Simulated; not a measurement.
Runs of the program on NbAs. Symmetry: I4_1md, No. 109, tetragonal system. The conventional cell has a = 3.452 Å, b = 3.452 Å, c = 11.680 Å, α = 90.00°, β = 90.00°, γ = 90.00°. Nb (site symmetry 2mm) is surrounded by 6 As at 2.60 to 2.63 Å. Around As (site symmetry 2mm) lie 6 Nb at 2.60 to 2.63 Å.

```csv
task,level,cutoff (eV),basis error allowed,pressure (GPa),largest force (eV/Å)
single point,PBEsol,267,0.001 eV/atom,-2.3,0.29
band structure,PBE,247,0.002 eV/atom,3.3,(a)
band structure,r2SCAN,247,0.002 eV/atom,(b),0.28
band structure,LDA,246,0.002 eV/atom,-5.5,0.27
```

Alike in all rows: potentials or basis all-electron LAPW, scalar-relativistic; no spin polarisation; cell as given; k mesh 11 × 11 × 11; smearing fermi-dirac 0.05 eV.

Task: Estimate the missing entries.

Result: (a) 0.30; (b) 1.9.

The runs don't all hold the same shells in valence.

Time and hardware: 4 timed runs behind this (inputs of 4 atoms) needed 68 s to 3.8 min of wall time each, on 2 threads of Intel Xeon 6975P-C (Granite Rapids) or Intel Xeon at 2.5 GHz (Skylake/Cascade Lake). The hosts were shared, and the program was a development build.
